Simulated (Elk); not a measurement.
# WS2 in Elk: single point with PBE

Aim: the single point of WS2 with PBE.

All numbers are computed with Elk 11.2.3 (patched build); they aren't measurements. Logs are shortened: lines on timing, memory, paths and dates and some standing lists are left out, and cuts for length are marked.

**1. The cell of the first run**

The cell holds a slab with vacuum, 6 atoms: a = 3.158 Å, b = 3.158 Å, c = 24.294 Å, α = 90.00°, β = 90.00°, γ = 120.00°.

**2. Single point, PBE (the (0 0 1) slab of WS2, cut from the database cell, not relaxed)**

elk.in reads:

```
tasks
  0
  33
  43
  53

xctype
  20

rgkmax
  8.0

gmaxvr
  14.0

lmaxapw
  9

lmaxo
  8

nrmtscf
  1.5

nempty
  8

epspot
  1e-06

epsengy
  1e-05

maxscl
  120

stype
  3

swidth
  0.001837466

tforce
  .true.

plot3d
  0 0 0
  1 0 0
  0 1 0
  0 0 1
  12 12 87

tshift
  .false.

sppath
  './'

avec
  5.96775655388 0.00000000000 0.00000000000
  -2.98387827707 5.16822877934 0.00000000000
  0.00000000000 0.00000000000 45.90841178808

atoms
  2
  'S.in'
  4
  0.3333333333 0.6666666667 0.3087222011   0.000 0.000 0.000
  0.3333333333 0.6666666667 0.4375768918   0.000 0.000 0.000
  0.0000000000 0.0000000000 0.5624231082   0.000 0.000 0.000
  0.0000000000 0.0000000000 0.6912777989   0.000 0.000 0.000
  'W.in'
  2
  0.6666666667 0.3333333333 0.3739233342   0.000 0.000 0.000
  0.3333333333 0.6666666667 0.6276242413   0.000 0.000 0.000

ngridk
  7 7 1
```

S.in reads:

```
 'S'                                        : spsymb
 'sulphur'                                  : spname
  -16.0000                                  : spzn
   58450.91931                              : spmass
  0.500000E-06    1.8600    35.5775    400    : rminsp, rmt, rmaxsp, nrmt
   7                                        : nstsp
   1   0   1   2.00000  T                   : nsp, lsp, ksp, occsp, spcore
   2   0   1   2.00000  T
   2   1   1   2.00000  T
   2   1   2   4.00000  T
   3   0   1   2.00000  F
   3   1   1   2.00000  F
   3   1   2   2.00000  F
   1                                        : apword
    0.1500   0  F                           : apwe0, apwdm, apwve
   0                                        : nlx
  4    : nlorb
   0   2                                    : lorbl, lorbord
    0.1500   0  F                           : lorbe0, lorbdm, lorbve
    0.1500   1  F
   1   2                                    : lorbl, lorbord
    0.1500   0  F                           : lorbe0, lorbdm, lorbve
    0.1500   1  F
   0   2                                    : lorbl, lorbord
    0.1500   0  F                           : lorbe0, lorbdm, lorbve
   -0.6346   0  T
   2   2
    0.3000   0  F
    0.3000   1  F
```

W.in reads:

```
 'W'                                        : spsymb
 'tungsten'                                 : spname
  -74.0000                                  : spzn
   335119.8193                              : spmass
  0.232495E-06    2.3700    42.8814    700    : rminsp, rmt, rmaxsp, nrmt
  22                                        : nstsp
   1   0   1   2.00000  T                   : nsp, lsp, ksp, occsp, spcore
   2   0   1   2.00000  T
   2   1   1   2.00000  T
   2   1   2   4.00000  T
   3   0   1   2.00000  T
   3   1   1   2.00000  T
   3   1   2   4.00000  T
   3   2   2   4.00000  T
   3   2   3   6.00000  T
   4   0   1   2.00000  T
   4   1   1   2.00000  T
   4   1   2   4.00000  T
   4   2   2   4.00000  T
   4   2   3   6.00000  T
   4   3   3   6.00000  F
   4   3   4   8.00000  F
   5   0   1   2.00000  F
   5   1   1   2.00000  F
   5   1   2   4.00000  F
   5   2   2   3.00000  F
   5   2   3   1.00000  F
   6   0   1   2.00000  F
   1                                        : apword
    0.1500   0  F                           : apwe0, apwdm, apwve
   0                                        : nlx
   8                                        : nlorb
   0   2                                    : lorbl, lorbord
    0.1500   0  F                           : lorbe0, lorbdm, lorbve
    0.1500   1  F
   1   2                                    : lorbl, lorbord
    0.1500   0  F                           : lorbe0, lorbdm, lorbve
    0.1500   1  F
   2   2                                    : lorbl, lorbord
    0.1500   0  F                           : lorbe0, lorbdm, lorbve
    0.1500   1  F
   3   2                                    : lorbl, lorbord
    0.1500   0  F                           : lorbe0, lorbdm, lorbve
    0.1500   1  F
   3   2                                    : lorbl, lorbord
    0.1500   0  F                           : lorbe0, lorbdm, lorbve
   -1.1774   0  T
   0   2                                    : lorbl, lorbord
    0.1500   0  F                           : lorbe0, lorbdm, lorbve
   -2.8962   0  T
   1   2                                    : lorbl, lorbord
    0.1500   0  F                           : lorbe0, lorbdm, lorbve
   -1.4828   0  T
   2   2                                    : lorbl, lorbord
    0.1500   0  F                           : lorbe0, lorbdm, lorbve
   -0.1560   0  T
```

Potentials or basis: APW+lo.

Command:

```bash
$ OMP_NUM_THREADS=8 elk
```

INFO.OUT:

```text
┌─────────────────────────┐
│ Elk code version 11.2.3 │
└─────────────────────────┘

All units are atomic (Hartree, Bohr, etc.)

┌─────────────────────────────────────────────────┐
│ Ground-state run starting from atomic densities │
└─────────────────────────────────────────────────┘

Lattice vectors :
   5.967756554       0.000000000       0.000000000
  -2.983878277       5.168228779       0.000000000
   0.000000000       0.000000000       45.90841179

Reciprocal lattice vectors :
   1.052855499      0.6078664060      -0.000000000
   0.000000000       1.215732812       0.000000000
   0.000000000      -0.000000000      0.1368634867

Unit cell volume      :    1415.940803
Brillouin zone volume :   0.1751840281

Muffin-tin inner radius fraction :   0.1000000000E-01

Nuclei treated as point charges

Species : 1 (S)
 parameters loaded from : S.in
 name : sulphur
 nuclear charge    :   -16.00000000
 electronic charge :    16.00000000
 atomic mass :    58450.91931
 muffin-tin radius :    1.860000000
 number of radial points in muffin-tin :    597
 inner part over the whole radius :   0.9917118010E-02
 number on inner part of muffin-tin    :    420
 approximate nuclear radius :   0.6195814986E-04
 number of mesh points to nuclear radius :    201
 atomic positions (lattice), magnetic fields (Cartesian) :
  1 :   0.33333333  0.66666667  0.30872220    0.00000000  0.00000000  0.00000000
  2 :   0.33333333  0.66666667  0.43757689    0.00000000  0.00000000  0.00000000
  3 :   0.00000000  0.00000000  0.56242311    0.00000000  0.00000000  0.00000000
  4 :   0.00000000  0.00000000  0.69127780    0.00000000  0.00000000  0.00000000

Species : 2 (W)
 parameters loaded from : W.in
 name : tungsten
 nuclear charge    :   -74.00000000
 electronic charge :    74.00000000
 atomic mass :    335119.8193
 muffin-tin radius :    2.370000000
 number of radial points in muffin-tin :   1049
 inner part over the whole radius :   0.9959383455E-02
 number on inner part of muffin-tin    :    757
 approximate nuclear radius :   0.1010025921E-03
 number of mesh points to nuclear radius :    411
 atomic positions (lattice), magnetic fields (Cartesian) :
  1 :   0.66666667  0.33333333  0.37392333    0.00000000  0.00000000  0.00000000
  2 :   0.33333333  0.66666667  0.62762424    0.00000000  0.00000000  0.00000000

Total number of atoms per unit cell :    6
Total muffin-tin volume :    219.3398416
 ratio of muffin-tin to unit cell volume :   0.1549074941

Spin treatment :
 spin-unpolarised

Number of Bravais lattice symmetries :   24
Number of crystal symmetries         :    6
Crystal has no inversion symmetry
Complex Hermitian eigensolver will be used

k-point grid :      7     7     1
k-point offset :    0.000000000       0.000000000       0.000000000
k-point set is reduced with full crystal symmetry group
Total number of k-points :       12

Muffin-tin radius times maximum |G+k| :    8.000000000
 using average radius
Maximum |G+k| for APW functions       :    3.940886700
Maximum (1/2)|G+k|²                   :    7.765293989
Maximum |G| for potential and density :    14.00000000
Constant for pseudocharge density :    8
 order of it for each species :   15  15
 order of it for pair densities of each species (exact exchange by exxq0 0: 17) :   11  15
Radial integration step length :    1

G-vector grid sizes :     27    27   210
Number of G-vectors :    65515

Maximum angular momentum used for
 APW functions            :    9
[... 53 lines left out ...]
 correlation                 :     -11.581601325078
 electron entropic           :    -0.19046644892688E-08
 total energy                :     -33931.286652795
[... 12 lines left out ...]
 interstitial                :    15.22560811
 muffin-tins (core leakage)
  species : 1 (S)
   atom 1                    :    13.54231586     (  0.6748334225E-03)
   atom 2                    :    13.58528299     (  0.6761734397E-03)
   atom 3                    :    13.55593344     (  0.6749999951E-03)
   atom 4                    :    13.57066886     (  0.6760122913E-03)
  species : 2 (W)
   atom 1                    :    71.26057001     (  0.1953996509E-05)
   atom 2                    :    71.25962074     (  0.1953996829E-05)
 total in muffin-tins        :    196.7743919
 total calculated charge     :    211.9965310
 total charge                :    212.0000000
 error                       :   0.3468967027E-02

┌─────────────────┐
│ Loop number : 2 │
└─────────────────┘

Energies :
 Fermi                       :     0.90361544938049E-02
 sum of occupied eigenvalues :     -20759.665956406
 electron kinetic            :      38022.232385001
 core electron kinetic       :      36698.828756490
 Coulomb                     :     -71201.039148330
 Coulomb potential           :     -57805.939054540
 nuclear-nuclear             :      7899.2723946752
 electron-nuclear            :     -100414.93787013
 Madelung                    :     -42298.069621060
 xc potential                :     -975.95928686688
 exchange                    :     -741.50865246329
 correlation                 :     -11.581868614595
 electron entropic           :    -0.18748672068993E-08
 total energy                :     -33931.897284409
[... 12 lines left out ...]
 interstitial                :    15.22089201
 muffin-tins (core leakage)
  species : 1 (S)
   atom 1                    :    13.53984617     (  0.6749392272E-03)
   atom 2                    :    13.58102389     (  0.6763139323E-03)
   atom 3                    :    13.55186853     (  0.6751208344E-03)
   atom 4                    :    13.56791594     (  0.6761367165E-03)
  species : 2 (W)
   atom 1                    :    71.26963093     (  0.1949793848E-05)
   atom 2                    :    71.26882253     (  0.1949792022E-05)
 total in muffin-tins        :    196.7791080
 total calculated charge     :    211.9965315
 total charge                :    212.0000000
 error                       :   0.3468500824E-02

RMS change in Kohn-Sham potential (target) :   0.3035908005     (  0.1000000000E-05)
Absolute change in total energy (target)   :   0.6106316146     (  0.1000000000E-04)

[... 19 loops left out; their totals and residuals stand in TOTENERGY.OUT and RMSDVS.OUT ...]

┌──────────────────┐
│ Loop number : 22 │
└──────────────────┘

Energies :
 Fermi                       :     0.96775993698109E-01
 sum of occupied eigenvalues :     -20746.971127977
 electron kinetic            :      38032.537160880
 core electron kinetic       :      36698.488476781
 Coulomb                     :     -71208.302849189
 Coulomb potential           :     -57795.277417914
 nuclear-nuclear             :      7899.2723946752
 electron-nuclear            :     -100440.11542025
 Madelung                    :     -42310.664140232
 xc potential                :     -984.23087094307
 exchange                    :     -741.89197586567
 correlation                 :     -11.585685478850
 electron entropic           :    -0.15718392748438E-08
 total energy                :     -33929.243349655
[... 12 lines left out ...]
 interstitial                :    14.99082174
 muffin-tins (core leakage)
  species : 1 (S)
   atom 1                    :    13.45521906     (  0.6729255817E-03)
   atom 2                    :    13.47549185     (  0.6747574887E-03)
   atom 3                    :    13.45714140     (  0.6731559151E-03)
   atom 4                    :    13.47290613     (  0.6744621342E-03)
  species : 2 (W)
   atom 1                    :    71.57423676     (  0.1809135725E-05)
   atom 2                    :    71.57418306     (  0.1809113598E-05)
 total in muffin-tins        :    197.0091783
 total calculated charge     :    211.9966224
 total charge                :    212.0000000
 error                       :   0.3377584514E-02

RMS change in Kohn-Sham potential (target) :   0.6302039514E-07 (  0.1000000000E-05)
Absolute change in total energy (target)   :   0.4549874575E-06 (  0.1000000000E-04)

Convergence targets achieved

┌──────────────────┐
│ Loop number : 23 │
└──────────────────┘

Energies :
 Fermi                       :     0.96775993845783E-01
 sum of occupied eigenvalues :     -20746.971125208
 electron kinetic            :      38032.537161494
 core electron kinetic       :      36698.488478153
 Coulomb                     :     -71208.302846812
 Coulomb potential           :     -57795.277426676
 nuclear-nuclear             :      7899.2723946752
 electron-nuclear            :     -100440.11540668
 Madelung                    :     -42310.664133474
 xc potential                :     -984.23086002628
 exchange                    :     -741.89197577038
 correlation                 :     -11.585685476773
 electron entropic           :    -0.15718397008674E-08
 total energy                :     -33929.243346567
[... 12 lines left out ...]
 interstitial                :    14.99082181
 muffin-tins (core leakage)
  species : 1 (S)
   atom 1                    :    13.45521906     (  0.6729255778E-03)
   atom 2                    :    13.47549191     (  0.6747574872E-03)
   atom 3                    :    13.45714140     (  0.6731559149E-03)
   atom 4                    :    13.47290618     (  0.6744621346E-03)
  species : 2 (W)
   atom 1                    :    71.57423665     (  0.1809135568E-05)
   atom 2                    :    71.57418298     (  0.1809114586E-05)
 total in muffin-tins        :    197.0091782
 total calculated charge     :    211.9966224
 total charge                :    212.0000000
 error                       :   0.3377584528E-02

┌──────────────────────────────┐
│ Self-consistent loop stopped │
└──────────────────────────────┘

Warning : core states of species 1 leak from the muffin-tin :   0.6747574872E-03

Wrote STATE.OUT

Warning : forces can be off the total's slope at a low rgkmax or by a GGA

Forces :
 species :    1 (S)
  atom :    1
   Hellmann-Feynman          :     0.00000000    0.00000000   -0.58525349
   IBS                       :    -0.00000000   -0.00000000    0.58384367
   total force               :    -0.00000000   -0.00000000   -0.00140981
   total magnitude           :     0.00140981
  atom :    2
   Hellmann-Feynman          :     0.00000000    0.00000000    0.60005638
   IBS                       :    -0.00000000   -0.00000000   -0.58967138
   total force               :    -0.00000000   -0.00000000    0.01038500
   total magnitude           :     0.01038500
  atom :    3
   Hellmann-Feynman          :    -0.00000000    0.00000000   -0.57987993
   IBS                       :     0.00000000    0.00000000    0.58117913
   total force               :     0.00000000    0.00000000    0.00129919
   total magnitude           :     0.00129919
  atom :    4
   Hellmann-Feynman          :    -0.00000000    0.00000000    0.60457113
   IBS                       :     0.00000000   -0.00000000   -0.59128419
   total force               :    -0.00000000   -0.00000000    0.01328693
   total magnitude           :     0.01328693
 species :    2 (W)
  atom :    1
   Hellmann-Feynman          :     0.00000000   -0.00000000   -0.02159210
   IBS                       :    -0.00000000    0.00000000    0.00930317
   total force               :     0.00000000   -0.00000000   -0.01228894
   total magnitude           :     0.01228894
  atom :    2
   Hellmann-Feynman          :    -0.00000000    0.00000000   -0.03337327
   IBS                       :     0.00000000   -0.00000000    0.02210089
   total force               :    -0.00000000   -0.00000000   -0.01127237
   total magnitude           :     0.01127237
```

It took 3.8 min on 8 threads of Arm Neoverse V2, shared host; peak memory 1.5 GiB.

Results:

| Quantity | Value |
| --- | --- |
| Free energy | -923261.7457 eV |
| Largest force | 0.683 eV/Å |
| Band gap on the k mesh | 1.52 eV, indirect (least direct gap 2.44 eV) |
| Work function | 4.64 eV |

Forces in eV/Å, atoms in the order of the input:
```
S    0.000  0.000 -0.072
W    0.000  0.000 -0.632
S    0.000  0.000  0.534
S    0.000  0.000  0.067
W    0.000  0.000 -0.580
S    0.000  0.000  0.683
```

Caveat: levels beside a vacuum are less certain in this program; with lmaxo under 10 this program's forces and energies of distorted or low-symmetry cells aren't converged; spin-orbit coupling is left out, which moves the levels of the heavy elements; forces at this basis size can be off by some per cent; some core charge leaks from the spheres.
